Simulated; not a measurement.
# LiCNO: the cost of one run

Method: reference: DFT, r2SCAN, plane waves, PAW.

## (1) The starting structure

The structure is trigonal, space group R3m (No. 160). Conventional cell: a = 3.235 Å, b = 3.235 Å, c = 14.248 Å, α = 90.00°, β = 90.00°, γ = 120.00°. Li (site symmetry 3m) has 3 N at 2.15 Å and 3 O at 2.27 Å in its first shell of neighbours. C (site symmetry 3m) is surrounded by 1 N at 1.18 Å and 1 O at 1.21 Å. N (site symmetry 3m) has 1 C at 1.18 Å in its first shell of neighbours. O (site symmetry 3m) is surrounded by 1 C at 1.21 Å.

Structure file:

```
CELL_PARAMETERS angstrom
1.61770 0.93398 4.74919
-1.61770 0.93398 4.74919
0.00000 -1.86796 4.74919
ATOMIC_POSITIONS crystal
Li 0.00658 0.00658 0.00658
C 0.49711 0.49711 0.49711
N 0.41407 0.41407 0.41407
O 0.58224 0.58224 0.58224
```

## (2) The reference run

input.yaml

```yaml
crystal:
  lattice:
    - [1.6177003757, 0.9339797474, 4.7491938653]
    - [-1.6177003757, 0.9339797474, 4.7491938653]
    - [0.0, -1.8679594947, 4.7491938653]
  atoms:
    - { symbol: Li, position: [0.0065807003, 0.0065807003, 0.0065807003] }
    - { symbol: C, position: [0.4971090885, 0.4971090885, 0.4971090885] }
    - { symbol: "N", position: [0.41406861, 0.41406861, 0.41406861] }
    - { symbol: O, position: [0.5822416013, 0.5822416013, 0.5822416013] }
kpoints:
  mp_grid: { grid: [6, 6, 6] }
hamiltonian:
  xc: r2scan
scf:
  occupations: { method: fixed }
  n_extra_bands: 5
output:
  forces: true
  stress: true
  eigenvalues: true
```

Started as:

```console
$ dft run input.yaml --threads 4 --pin off --max-ram 4608MiB --backend cpu --events-out ev --progress --plain --runs-dir out
```

Q: Estimate wall time and peak memory on 4 threads of Arm Neoverse N1, shared host.

About 3.1 s, with a peak of 0.41 GiB.
